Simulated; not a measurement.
EuNiGe₃

**What was measured.** “Transition between distinct hybrid skyrmion textures through their hexagonal-to-square crystal transformation in a polar magnet”, 2023, pmc:10698042 reports, for a bulk crystal of EuNiGe3 at 300 K: lattice constant a 4.341 ± 0.001 Å; lattice constant c 9.896 ± 0.004 Å.

From “Evidence of The Anomalous Fluctuating Magnetic State by Pressure Driven 4f Valence Change in EuNiGe3”, 2023, arxiv:2301.12414, for a powder of EuNiGe3: bulk modulus 79 ± 0.8 GPa.

The computed numbers are results of PBE+U (U_eff = 6 eV on Eu 4f), scalar-relativistic (collinear spin) in a plane-wave PAW code at 420 eV, 8×8×8 k-mesh, Gaussian smearing of 0.05 eV; PAW files: the program's generated set soft_2.

```
Eu Ge Ni
1.0
    -2.19122    2.19122    4.98696
     2.19122   -2.19122    4.98696
     2.19122    2.19122   -4.98696
Eu Ge Ni
1 3 1
Direct
  0.99989 0.99989 0.00000
  0.24770 0.74770 0.50000
  0.74770 0.24770 0.50000
  0.58318 0.58318 0.00000
  0.34703 0.34703 0.00000
```

The chain of runs began from a structure of the Materials Project database, expanded in volume; all values here are this work's own. Such entries can be computed or ordered models and not known phases.

Magnetic state: ferromagnetic, site spin moments Eu 6.90 μB.

The cell above was scaled in volume, and shape and atoms were relaxed at each volume within its symmetry. Energies are counted from the cell above.

Cell and atoms are those of this level's equilibrium.

| V (Å³/atom) | ΔE (meV/atom) | P from the stress (GPa) |
| --- | --- | --- |
| 18.102 | 15.64 | 5.03 |
| 18.390 | 8.02 | 3.49 |
| 18.773 | 1.92 | 1.65 |
| 19.156 | 0.00 | 0.00 |
| 19.539 | 1.80 | -1.46 |
| 19.922 | 6.89 | -2.76 |
| 20.497 | 19.92 | -4.44 |
| 21.071 | 38.48 | -5.85 |

Task: Do the energies and the pressures agree? Compare −ΔE/ΔV between neighbouring points (1 meV/Å³ = 0.1602 GPa) with the mean of their pressures.

Result: 
```tsv
interval (Å³/atom)	−ΔE/ΔV (GPa)	mean P (GPa)
18.10 to 18.39	4.3	4.3
18.39 to 18.77	2.5	2.6
18.77 to 19.16	0.8	0.8
19.16 to 19.54	-0.8	-0.7
19.54 to 19.92	-2.1	-2.1
19.92 to 20.50	-3.6	-3.6
20.50 to 21.07	-5.2	-5.1
```
They differ by 0.03 GPa at most.

Task: What do the two routes give for V0, B0 and B0′?

Result: A third-order Birch–Murnaghan fit of the energies: V0 = 19.15 Å³/atom, B0 = 78 GPa, B0′ = 4.9. A polynomial of P in ln V, with B = −dP/d ln V at P = 0: V0 = 19.16 Å³/atom, B0 = 78 GPa, B0′ = 4.9.

B0·V0 = 77.6 GPa × 19.15 Å³ = 9.27 eV/atom sets the scale: near the minimum ΔE ≈ ½ B0 V0 x², with x = V/V0 − 1, and a pressure of 0.8 GPa squeezes the volume by about 1 %. At the ends of the curve: x = −5.5 % predicts 14.0 meV/atom and the run gives 15.6; x = +10.0 % predicts 46.4 meV/atom and the run gives 38.5. The curve is steeper than the parabola on the compressed side and flatter on the expanded side: the bulk modulus rises with pressure.

**Against experiment.** A measured lattice constant a of EuNiGe3 is 4.341 Å (300 K; “Transition between distinct hybrid skyrmion textures through their hexagonal-to-square crystal transformation in a polar magnet”, 2023, pmc:10698042); the calculated 4.382 Å misses it by +1.0 %. 2 values of this kind are on record (4.338 to 4.341 Å); this one was drawn at random, those with a stated uncertainty first. Against the measured lattice constant c of EuNiGe3, 9.896 Å (300 K; “Transition between distinct hybrid skyrmion textures through their hexagonal-to-square crystal transformation in a polar magnet”, 2023, pmc:10698042), the calculated 9.974 Å is off by +0.8 %. 2 values of this kind are on record (9.895 to 9.896 Å); this one was drawn at random, those with a stated uncertainty first. The calculation is for a static lattice, without zero-point motion or thermal expansion. A measured bulk modulus of EuNiGe3 is 79 GPa (powder; “Evidence of The Anomalous Fluctuating Magnetic State by Pressure Driven 4f Valence Change in EuNiGe3”, 2023, arxiv:2301.12414); the calculated 78 GPa misses it by -1.8 %.

Spin–orbit coupling, which matters for such heavy elements, is left out. The run wasn't fully tested for a lower electronic state. Site moments are of spin, integrated over atomic spheres.

Cost: 8 of the runs behind this (inputs of 5 atoms) took 1.9 to 2.3 min of wall time each (median 2 min), on 4 threads of Arm Neoverse V2. Launch command: `dft run input.yaml --threads 4 --pin off --max-ram 7168MiB --backend cpu --events-out ev --progress --plain --runs-dir out`. The hosts were shared, and the program was a development build.
